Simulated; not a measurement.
Runs of the program on TiZn3. The structure is cubic, space group Pm-3m (No. 221). Conventional cell: a = 3.881 Å, b = 3.881 Å, c = 3.881 Å, α = 90.00°, β = 90.00°, γ = 90.00°. Zn (site symmetry 4/mmm) is surrounded by 8 Zn at 2.74 Å and 4 Ti at 2.74 Å. Ti (site symmetry m-3m) has 12 Zn at 2.74 Å as nearest neighbours. The cell comes from a database or a generator and needn't be the stable form of this composition.

| task | level | U | cell | hubbard projectors | double counting | target pressure (GPa) | gap on the mesh (eV) | pressure (GPa) |
| --- | --- | --- | --- | --- | --- | --- | --- | --- |
| single point | PBE+U | Ti d U = 2 eV | as given | ortho-atomic (the default) | fll (the default) | - | none | 4.3 |
| single point | PBE | - | as given | - | - | - | none | 3.4 |
| single point | PBE+U | Ti d U = 6 eV | as given | ortho-atomic (the default) | fll (the default) | - | none | (b) |
| single point | PBE+U | Ti d U = 4 eV | as given | ortho-atomic (the default) | fll (the default) | - | none | 5.5 |
| single point | PBE+U | Ti d U = 3 eV | as given | ortho-atomic (the default) | fll (the default) | - | none | (a) |
| relaxation of cell and atoms | PBE | - | relaxed to 30 GPa | - | - | 30 | none | 30.0 |
| single point | PBE+U | Ti d U = 8 eV | as given | ortho-atomic (the default) | fll (the default) | - | none | 10.0 |
| single point | PBE+U | Ti d U = 5 eV | as given | ortho-atomic (the default) | fll (the default) | - | none | 7.9 |

Alike in all rows: potentials or basis built-in PAW; no spin polarisation; k mesh 5 × 5 × 5; cutoff (eV) 420; smearing fermi-dirac 0.05 eV.

Question: Fill in the values left out.

Answer: (a) 4.8; (b) 8.8.

Caveats: U without spin polarisation on a metal has little footing (some runs); the U is typed as a test and isn't derived for this compound (some runs); the plane-wave basis is chosen anew once the cell has moved, so the energies of steps on either side of that aren't comparable (some runs).

A gap of «none» marks a metal or a gap under the smearing width.

Wall time of the runs with 4 atoms in the input: PBE single point, 0.66 s; PBE+U single point (6 runs), 1.2 to 5.4 s each; PBE cell relaxation, 3.6 s. They ran on 2 threads of Arm Neoverse V2. Launch command: `dft run input.yaml --threads 2 --pin off --max-ram 5632MiB --backend cpu --events-out ev --progress --plain --runs-dir out`. Each time covers all that its run computed. The hosts were shared, so the times are rough. The program was a development build.
